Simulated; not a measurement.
Does this entry for ZnSnN2 lie near equilibrium?

The cell is a Materials Project structure (computed, not necessarily an observed phase), atoms as given.

Space group Pna2_1 (No. 33); a = 5.8543, b = 6.7375, c = 5.4806 Å.

| site | Wyckoff | site symmetry | x | y | z |
| --- | --- | --- | --- | --- | --- |
| Zn | 4a | 1 | 0.5831 | 0.8749 | 0.9988 |
| Sn | 4a | 1 | 0.5884 | 0.3751 | 0.9993 |
| N9 | 4a | 1 | 0.5824 | 0.3744 | 0.3784 |
| N13 | 4a | 1 | 0.5797 | 0.8758 | 0.3736 |

One atom of each set is listed.

Computed with an electronic-structure code: DFT, PBE, plane waves and PAW, scalar-relativistic, 420 eV cutoff, Γ-centred 5×4×5 k-points, Fermi–Dirac smearing 0.02 eV.

Q: Do the atoms and the cell lie near the calculated equilibrium?

A: Nearly. The largest force is 0.13 eV/Å, on atom 13 (N: 2 Zn at 2.05 Å, 2 Sn at 2.06–2.07 Å), and the pressure is 4.3 GPa.

Cost: the run behind this (16 atoms in its input) took 2.3 min (wall time) on one thread of Intel Xeon at 2.5 GHz (Skylake/Cascade Lake), with a peak memory of 0.7 GiB. The host was shared, so the time is rough. The program was a development build.
